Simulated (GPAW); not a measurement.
Runs of GPAW 26.7.0 on MoW. It takes space group Cmmm (No. 65, orthorhombic). The conventional cell has a = 3.159 Å, b = 4.469 Å, c = 4.487 Å, α = 90.00°, β = 90.00°, γ = 90.00°. W (site symmetry mmm) has 4 W at 2.74 Å and 4 Mo at 2.74 Å as nearest neighbours. Mo (site symmetry mmm) has 4 Mo at 2.74 Å and 4 W at 2.74 Å as nearest neighbours. The cell comes from a database or a generator and needn't be the stable form of this composition.

```csv
level,gap on the mesh (eV),pressure (GPa),relaxed volume (Å³/atom)
PBEsol,none,0.1,(a)
PBEsol+D3(BJ)+ATM,none,0.0,15.20
PBEsol+D4,none,0.0,15.31
PBEsol+D3(BJ),none,-0.1,(b)
PBEsol+D3,none,0.0,15.14
```

Alike in all rows: task relaxation of cell and atoms; potentials or basis PAW data sets generated in the run's folder for this functional, pw; no spin polarisation; cell relaxed; k mesh 8 × 8 × 5; cutoff (eV) 600; smearing fermi-dirac 0.05 eV.

Problem. Estimate the missing entries.

Solution. (a) 15.50; (b) 15.12.

Caveats: the real-space grid changes only in steps as the cell moves; pairwise dispersion overbinds metals, which lowers pressure and volume (some runs).

A k mesh can miss the band edges, and the runs leave out spin-orbit coupling on Mo, W.

A gap of «none» marks a metal or a gap under the smearing width.

Timing: 5 timed runs behind this (inputs of 2 atoms) needed 58 to 63 s of wall time each (median 59 s), on one thread of AMD EPYC 9R45 (Zen 5). Of these: PBEsol+D3(BJ) cell relaxation, 58 s; PBEsol cell relaxation, 59 s; PBEsol+D4 cell relaxation, 60 s; PBEsol+D3 cell relaxation, 63 s. This isn't a like-for-like benchmark. The hosts were shared, so the times are rough.
